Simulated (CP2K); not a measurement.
# NbRu under changes of volume

One of the cells (16.139 Å³/atom); the others are scaled copies at fixed shape and fractional positions:

```
Ru Nb
1.0
     3.18400    0.00000    0.00000
     0.00000    3.18400    0.00000
     0.00000    0.00000    3.18400
Ru Nb
1 1
Direct
  0.50000 0.50000 0.50000
  0.00000 0.00000 0.00000
```

```yaml
Program: CP2K 2026.2
Functional: LDA
Potentials_or_basis: GTH_POTENTIALS Ru GTH-PADE-q16, Nb GTH-PADE-q13; TZVP-MOLOPT-PBE-GTH basis
Density_cutoff: 6123 eV
k_mesh: 8 × 8 × 8
Occupations: fermi-dirac, width 0.1 eV
Spin: no spin polarisation
```

```csv
volume (Å³/atom),energy over the lowest point (meV/atom),pressure (GPa)
15.171,0.00,2.6
15.494,?,?
15.817,13.79,-8.4
16.139,36.11,-13.1
16.462,67.28,-17.2
16.785,106.31,-21.0
17.108,152.46,-24.3
```

Task: What does the run at 15.494 Å³/atom give?

Result: Energy over the lowest point 1.37 meV/atom; pressure -3.2 GPa.

Worked out: A Birch-Murnaghan fit of order 3 (a polynomial in V^(-2/3)) to the other rows has its minimum at 15.29 Å³/atom with B0 = V·E''(V) = 280 GPa and B' = 4.4. It gives 1.35 meV/atom at 15.494 Å³/atom, against the run's 1.37, and -dE/dV = -3.5 GPa, against -3.2.

Energies are extrapolated to zero smearing.

Caveats: the basis of atomic orbitals isn't converged, which shifts pressures, moduli and gaps.

Timing: 7 timed runs behind this (LDA single point; inputs of 2 atoms) needed 50 to 85 s of wall time each (median 61 s), on one thread of Arm Neoverse V2. Launch command: `OMP_NUM_THREADS=1 cp2k.psmp -i nbru_eos.inp -o nbru_eos.out`. The hosts were shared with other jobs, which can slow a run.
